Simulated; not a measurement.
A (101) slab of HfS (P-6m2 (No. 187)), 10 planes, outer planes S (top) and Hf (bottom), with 10 atoms (Hf5S5) in a surface cell of A = 15.415 Å², as cut from the bulk:

```xyz
10
Lattice="3.3986 0.0000 0.0000 -1.6993 4.5358 0.0000 0.0000 0.0000 24.3310" Properties=species:S:1:pos:R:3 pbc="T T T"
Hf    1.6993    1.9098    7.5000
S     1.6993    4.4960    7.8732
Hf    0.0000    3.8197    9.7394
S     1.6993    1.8701   10.1127
Hf    0.0000    1.1938   11.9789
S     0.0000    3.7800   12.3521
Hf    1.6993    3.1036   14.2183
S     0.0000    1.1540   14.5916
Hf    1.6993    0.4777   16.4578
S     1.6993    3.0639   16.8310
```

Method: DFT PBE, scalar-relativistic, plane waves, PAW. Settings: cutoff 420 eV, Γ-centred mesh 11×8×1 on the computed 10-atom cell, Gaussian smearing of 0.10 eV; no spin polarisation. A dipole correction removes the field between periodic images along c.

Against the same 10 atoms in the bulk, the slab as cut lies 3.243 eV higher and the relaxed slab 3.022 eV higher.

(1) Work out the surface energy before and after relaxation.

(2) What is the ideal work of this cut, per area?

Results:

(1) The slab has two faces, so γ = (E_slab − N·E_bulk)/(2A), the mean of both. As cut: 3.243/(2 × 15.415) = 0.1052 eV/Å², and 1 eV/Å² = 16.02 J/m², so γ = 1.69 J/m². Relaxed: 3.022/(2 × 15.415) = 0.0980 eV/Å² = 1.57 J/m². Relaxation recovers 7 % of the cost of cutting.

(2) Griffith's ideal work is 2γ: 3.37 J/m² if the new faces stay rigid, 3.14 J/m² if they relax. Other cuts parallel to this plane can cost less. One thickness was run, 10 planes, so γ can still shift with it.

Wall-clock times, where recorded: PBE cell relaxation (2 atoms), 92 s; PBE single point (2 runs, 2 to 10 atoms), 99 s to 5.8 min each; PBE relaxation (10 atoms), 30 min. They ran on one thread of AMD EPYC 7571 or Intel Xeon at 2.7 GHz. Launch command: `dft run input.yaml --threads 1 --pin off --max-ram 2560MiB --backend cpu --events-out ev --progress --plain --runs-dir out`. This isn't a like-for-like benchmark. The hosts were shared with other jobs. The program was a development build.
